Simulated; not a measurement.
The cell is COD entry 1538039, as deposited and not checked against the literature; nothing was relaxed. The listed cell was then made from it by scaling, straining or moving an atom.

Ca2AsI: DFT, PBEsol, PAW with the program's default frozen-core files, scalar-relativistic. What sets it apart from a plain run of this crystal: volume scaled by 0.98.

Command: `dft run input.yaml --threads 1 --pin off --max-ram 4096MiB --backend cpu --events-out ev --progress --plain --runs-dir out` The run took 13 s on 1 thread of Arm Neoverse V1, on a shared host, peak memory 0.5 GiB.

```yaml
crystal:
  lattice:
    - [2.183743726, 1.2607850281, 7.3801327257]
    - [-2.183743726, 1.2607850281, 7.3801327257]
    - [0.0, -2.5215700562, 7.3801327257]
  atoms:
    - { symbol: Ca, position: [0.2313, 0.2313, 0.2313] }
    - { symbol: Ca, position: [0.7687, 0.7687, 0.7687] }
    - { symbol: As, position: [0.5, 0.5, 0.5] }
    - { symbol: I, position: [0.0, 0.0, 0.0] }
kpoints:
  mp_grid: { grid: [7, 7, 7] }
scf:
  occupations: { method: fermi_dirac, width: 0.03 }
hamiltonian:
  xc: pbesol
  pseudopotentials: { kind: paw }
output:
  forces: true
  stress: true
  eigenvalues: true
  efg: { contact_densities: true }
```

Output (standing set-up lines are left out):

```
basis.fft_grid_basis auto: the FFT boxes are laid along the combinations [[1, 0, -1], [0, 1, -1], [0, 0, 1]] of the cell's own vectors, 4.367, 4.367 and 7.799 Å long. The dense box has 30×30×54 points. Along the cell's own vectors, as sized, it would have 54×54×54, 3.24 times as many. Of the 12 symmetry operations that the crystal satisfies within crystal.symmetry.tolerance (time reversal apart; of a slab, those that keep its plane) the dense box along the cell's own vectors carries 12, and the one as laid loses 8 of those. basis.fft_grid_basis: typed keeps the cell's own vectors: state it where this run's energies or levels are differenced outside the engine with another run's, or held beside a run that keeps those vectors.
Crystal: 4 atoms, lattice volume = 121.915 Å³
Basis set: ecut = 420 eV, 2395 PW (Γ), FFT grids on a1−a3, a2−a3, a3, exchange–correlation on 60×60×108 points (8 copies of the dense FFT grid, shifted against one another)
SCF iter   1: F=—  HF=-15838.476728 eV  |F-HF|=—  |Δ(HF+E_count)|=         —  Δρ=2.52e-3  dr2=9.87e-3  ethr=1.77e-3  ⟨swp⟩=10.1  Hψ=8411  notcnv=0  defer=1
preconditioner: auto → Resta (q_TF=auto, 2.367 Å⁻¹)  ε∞=3.9  [insulator: Δε(μ)=1.489 eV  Ē_g=7.886 eV  σ=0.030 eV  W_gap=1.00  n_scr=28 (ndim 8)  ℏωp=13.5 eV  f_vac=0.007  D(μ)=0.00/eV (n_scr^D=0)  ε∞_Penn≈3.9]
SCF iter   2: F=—  HF=-15838.474477 eV  |F-HF|=—  |Δ(HF+E_count)|=   2.25e-3  Δρ=1.40e-3  dr2=3.07e-3  ethr=1.90e-5  ⟨swp⟩=3.1  Hψ=2800  notcnv=0  defer=70
SCF iter   3: F=—  HF=-15838.474109 eV  |F-HF|=—  |Δ(HF+E_count)|=   3.68e-4  Δρ=3.43e-4  dr2=1.69e-4  ethr=5.90e-6  ⟨swp⟩=3.0  Hψ=2541  notcnv=0  defer=26
automatic band count: iteration 3 solves 31 bands in place of 32: the levels show a gap, and the empty bands left out lie too high to hold charge; the band table lists the bands solved (type scf.n_extra_bands for more)
SCF iter   4: F=—  HF=-15838.474064 eV  |F-HF|=—  |Δ(HF+E_count)|=   4.48e-5  Δρ=1.45e-4  dr2=2.48e-5  ethr=3.24e-7  ⟨swp⟩=2.0  Hψ=2482  notcnv=0  defer=26
SCF iter   5: F=—  HF=-15838.474073 eV  |F-HF|=—  |Δ(HF+E_count)|=   8.65e-6  Δρ=4.84e-5  dr2=4.56e-6  ethr=4.77e-8  ⟨swp⟩=2.0  Hψ=2482  notcnv=0  defer=26
SCF iter   6: F=—  HF=-15838.474072 eV  |F-HF|=—  |Δ(HF+E_count)|=   6.13e-7  Δρ=1.46e-5  dr2=2.56e-7  ethr=8.77e-9  ⟨swp⟩=2.0  Hψ=2482  notcnv=0  defer=26
SCF iter   7: F=-15838.474072 eV  HF=-15838.474072 eV  |F-HF|=7.73e-9  |Δ(HF+E_count)|=   2.33e-7  Δρ=3.64e-6  dr2=2.04e-8  ethr=1.92e-10  ⟨swp⟩=8.3  Hψ=5836  notcnv=0
SCF 1 converged in 7 iterations: F = -15838.474072 eV  dr2 = 2.04e-8
  greatest PAW one-centre occupation: 0.999 electrons in one spin orbital (limit 2), on the As atom at site 2 (counted from 0), in its partial waves of l = 2
SCF converged after 7 iterations
Free energy (F): -15838.474072 eV
Harris-Foulkes:  -15838.474072 eV  (|F-HF|=7.73e-9)
Internal energy: -15838.474072 eV  (E = F + TS)
E sigma→0 (E₀):  -15838.474072 eV
Fermi energy:    7.749714 eV
--- Per-component energies (eV) ---
  E_band       = -909.018508
  E_kinetic    = 849.459456
  E_local      = -5437.019926  (includes V_loc(G=0)·N_el)
  E_nonlocal   = -627.458905
  E_hartree    = 2586.365260
  E_xc         = -478.359986
  E_vxc        = -549.503944  (∫ρ·V_xc dr)
  E_paw        = -8204.049996  (= ΣΔE_a)
  E_vpaw       = -317.224713  (= ΣTr[D̂ρ^β])
  E_aug_tail   = 0.000010  (compensation charges beyond the density's cutoff)
  E_ewald      = -4529.026145
  E_core_change = 1.616159  (= ΣΔE_core)
  E_smearing   = -0.000000  (= −TS)
  E_closure    = 0.000000  (closes the sum)
  Σ components = -15838.474072   (vs F -15838.474072, Δ=0.00e0)
--- Forces (eV/Å), atoms counted from 1 ---
  atom   1  Ca    -0.00000000     0.00000000     0.02579952
  atom   2  Ca     0.00000000    -0.00000000    -0.02579952
  atom   3  As    -0.00000000     0.00000000     0.00000000
  atom   4  I      0.00000000     0.00000000     0.00000000
  max |Σ_I F_I| component: 6.94e-18 eV/Å
--- Stress (GPa, compression-positive) ---
       -0.830606       0.000000      -0.000000
        0.000000      -0.830606       0.000000
       -0.000000       0.000000      -0.527901
  P = ⅓ Tr σ = -0.7297 GPa (-7.297 kbar)
--- PAW observables at the nuclei: V_zz in 10²¹ V/m², potentials from the cell's mean, atoms counted from 1 ---
  atom   1  Ca V_zz =    +1.638548   η = 0.0000   by run symmetry: allowed
            electrostatic potential = -2213.671521 V   contact ρ = 41139.286488 e/Å³
  atom   2  Ca V_zz =    +1.638548   η = 0.0000   by run symmetry: allowed
            electrostatic potential = -2213.671521 V   contact ρ = 41139.286488 e/Å³
  atom   3  As V_zz =    +2.599596   η = 0.0000   by run symmetry: allowed
            electrostatic potential = -4514.866544 V   contact ρ = 235045.332977 e/Å³
  atom   4  I  V_zz =    +2.853167   η = 0.0000   by run symmetry: allowed
            electrostatic potential = -8886.509295 V   contact ρ = 1601671.524442 e/Å³
--- Band table (eV; the first three rows and the last of 44) ---
  k-point 0: bands = ["-38.4537", "-38.4537", "-38.4530", "-38.4429", "-38.4429", "-33.1797", "-33.1688", "-26.2607", "-26.2607", "-26.2541", "-26.2464", "-26.2464", "-14.3834", "-14.2816", "-14.2578", "-14.2578", "-14.2412", "-14.2412", "-6.3952", "-1.9830", "2.7562", "4.5716", "4.5716", "6.4995", "7.0004", "7.0004", "9.1426", "9.9720", "9.9720", "10.1061", "10.6784"]
  k-point 1: bands = ["-38.4537", "-38.4537", "-38.4530", "-38.4429", "-38.4429", "-33.1787", "-33.1689", "-26.2607", "-26.2606", "-26.2540", "-26.2464", "-26.2463", "-14.3780", "-14.2900", "-14.2625", "-14.2622", "-14.2486", "-14.2407", "-6.3435", "-1.9184", "2.8912", "4.1101", "4.4844", "6.3338", "6.4691", "6.9169", "9.6247", "9.9024", "10.3029", "10.3910", "10.6428"]
  k-point 2: bands = ["-38.4538", "-38.4537", "-38.4529", "-38.4429", "-38.4427", "-33.1764", "-33.1693", "-26.2607", "-26.2602", "-26.2539", "-26.2464", "-26.2461", "-14.3655", "-14.3126", "-14.2718", "-14.2715", "-14.2621", "-14.2409", "-6.2241", "-1.7586", "3.1920", "3.2541", "4.2968", "5.5702", "6.2854", "6.7810", "9.3357", "10.1357", "10.4555", "10.9118", "10.9479"]
  k-point 43: bands = ["-38.4537", "-38.4537", "-38.4530", "-38.4429", "-38.4429", "-33.1786", "-33.1691", "-26.2607", "-26.2606", "-26.2540", "-26.2464", "-26.2463", "-14.3705", "-14.2987", "-14.2628", "-14.2628", "-14.2473", "-14.2404", "-6.3358", "-1.9652", "3.2550", "4.0409", "4.5125", "5.6498", "6.5216", "6.8086", "9.5043", "10.2872", "10.3551", "10.3645", "10.9616"]
```
